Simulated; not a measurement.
LaZn: levels along high-symmetry lines

```yaml
crystal:
  lattice:
    - [3.75000, 0.00000, 0.00000]
    - [0.00000, 3.75000, 0.00000]
    - [0.00000, 0.00000, 3.75000]
  atoms:
    - { symbol: La, position: [0.50000, 0.50000, 0.50000] }
    - { symbol: Zn, position: [0.00000, 0.00000, 0.00000] }
```

Atoms are numbered in the order listed.

The cell is COD entry 9008827, as deposited and not checked against the literature; nothing was relaxed.

Spin–orbit coupling is left out, though it moves levels of the heavy atoms by tenths of an eV or more.

All numbers below come from DFT, r2SCAN, all-electron LAPW, scalar-relativistic.

Numerical set-up: a Γ-centred 9×9×9 k mesh, Fermi–Dirac smearing of 0.05 eV, basis error target 1 meV/atom, no spin polarisation.

Points in fractions of the reciprocal vectors of this cell: Γ (0, 0, 0), X (0, 0.5, 0), M (0.5, 0.5, 0), R (0.5, 0.5, 0.5). The path joins them by straight lines in the order Γ–X–M–Γ–R–X–R–M; legs that retrace an earlier one aren't tabulated. Energies are in eV from the Fermi level.

Question: Metal or insulator at this level of theory?

Answer: No gap opens: metallic or semimetallic.

Question: Tabulate bands 21 to 28, counted from the lowest band of the run, along the path.

Answer: 
```
k (1/Å)  point  band 21  band 22  band 23  band 24  band 25  band 26  band 27  band 28
   0.00      Γ    -7.14    -7.14    -6.36    -0.33    -0.33     2.02     2.02     2.02
   0.17           -7.14    -7.14    -6.20    -0.29    -0.26     1.92     1.99     1.99
   0.34           -7.14    -7.13    -5.73    -0.29    -0.17     1.75     1.88     1.88
   0.50           -7.14    -7.13    -5.04    -0.91     0.00     1.62     1.62     1.87
   0.67           -7.13    -7.13    -4.20    -1.90     0.17     1.34     1.34     1.92
   0.84      X    -7.13    -7.11    -3.55    -2.63     0.24     1.22     1.22     1.87
   1.01           -7.13    -7.11    -3.64    -2.42     0.39     0.98     1.30     2.11
   1.17           -7.16    -7.10    -3.88    -1.86     0.67     0.79     1.52     2.16
   1.34           -7.18    -7.07    -4.16    -1.11     0.50     1.21     1.79     2.06
   1.51           -7.20    -7.04    -4.37    -0.29     0.45     1.08     1.97     2.14
   1.68      M    -7.21    -7.03    -4.45     0.44     0.44     0.52     2.03     2.20
   1.91           -7.19    -7.05    -4.33    -0.58     0.47     1.24     1.93     2.13
   2.15           -7.15    -7.11    -4.40    -1.03     0.45     1.29     1.78     1.96
   2.39           -7.16    -7.13    -5.20    -0.38     0.18     1.07     1.83     1.93
   2.62           -7.14    -7.13    -6.03    -0.24    -0.18     1.72     1.97     2.00
   2.86      Γ    -7.14    -7.14    -6.36    -0.33    -0.33     2.02     2.02     2.02
   3.15           -7.14    -7.13    -5.88    -0.14    -0.14     1.57     1.91     1.91
   3.44           -7.15    -7.15    -4.81     0.06     0.06     0.84     1.53     1.53
   3.73           -7.11    -7.11    -4.02    -0.89    -0.89     1.32     1.95     1.95
   4.02           -7.05    -7.05    -3.32    -1.90    -1.90     0.12     2.21     2.21
   4.31      R    -7.03    -7.03    -2.28    -2.28    -2.28    -1.61     2.26     2.26
   4.55           -7.06    -7.04    -3.16    -2.06    -1.96    -0.27     2.21     2.23
   4.79           -7.12    -7.06    -3.76    -1.44    -1.28     1.35     2.00     2.06
   5.02           -7.14    -7.09    -3.89    -1.37    -0.51     1.30     1.95     2.04
   5.26           -7.14    -7.11    -3.70    -2.23     0.53     0.53     1.71     2.15
   5.50      X    -7.13    -7.11    -3.55    -2.63     0.24     1.22     1.22     1.87
   6.68      R    -7.03    -7.03    -2.28    -2.28    -2.28    -1.61     2.26     2.26
   6.85           -7.05    -7.03    -2.93    -2.11    -2.11    -0.79     2.23     2.25
   7.02           -7.10    -7.03    -3.61    -1.62    -1.62     0.37     2.09     2.23
   7.18           -7.17    -7.03    -4.09    -0.88    -0.88     1.37     1.53     2.21
   7.35           -7.20    -7.03    -4.36    -0.04    -0.04     0.81     1.89     2.20
   7.52      M    -7.21    -7.03    -4.45     0.44     0.44     0.52     2.03     2.20
```

Cost: the run behind this (2 atoms in its input) took 15 s (wall time) on one thread (processor not recorded). The program was a development build.
